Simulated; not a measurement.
## AlAs: elastic constants from stress and strain

```yaml
crystal:
  lattice:
    - [0.00000, 2.83040, 2.83040]
    - [2.83040, 0.00000, 2.83040]
    - [2.83040, 2.83040, 0.00000]
  atoms:
    - { symbol: Al, position: [0.00000, 0.00000, 0.00000] }
    - { symbol: As, position: [0.75000, 0.75000, 0.75000] }
```

Atom numbers follow the list: Al1, As2.

The cell is COD entry 1540257, as deposited and not checked against the literature; nothing was relaxed.

Theory: DFT, PBE, all-electron LAPW, scalar-relativistic.

Settings: a Γ-centred 10×10×10 k mesh, Fermi–Dirac smearing of 0.05 eV, basis error target 0.5 meV/atom, no spin polarisation.

The unstrained cell is at 2.57 GPa. Large strains and very small stresses are left out. Each strain is applied once, with fractional coordinates held (clamped ions), and σ below is the change of stress, positive in tension. One finite strain gives stress–strain coefficients at this pressure with an error of the order of the strain times third-order constants, a few per cent for each per cent of strain.

(1) With xy engineering shear strain of -4 %, the run gives σxy = -3.15 GPa and γxy = 2εxy = -0.0400. Which stiffness follows?

(2) With xy engineering shear strain of +4 %, the run gives σxy = 3.15 GPa and γxy = 2εxy = 0.0400. Which stiffness follows?

(3) Estimate the stiffness probed by this change, and the stress that it gives: equal xy, yz and zx engineering shear strains of -1 %.

(4) With equal xy, yz and zx engineering shear strains of +1 %, the run gives σxy = 0.77 GPa and γxy = 2εxy = 0.0100. Which stiffness follows?

Answers

(1) C44 (clamped ions) = σxy/γxy = 79 GPa.

(2) C44 (clamped ions) = σxy/γxy = 79 GPa.

(3) σxy = -0.80 GPa and γxy = 2εxy = -0.0100, so C44 (clamped ions) = σxy/γxy = 80 GPa.

(4) C44 (clamped ions) = σxy/γxy = 77 GPa.

Cost: 5 timed runs behind this (inputs of 2 atoms) took 16 to 52 s of wall time each (median 51 s), on one thread of Arm Neoverse V1 or Arm Neoverse V2 (where recorded). Launch command of the longest: `dft run input.yaml --threads 1 --pin off --max-ram 3072MiB --backend cpu --events-out ev --progress --plain --runs-dir out`. Some hosts were shared with other jobs. The program was a development build.
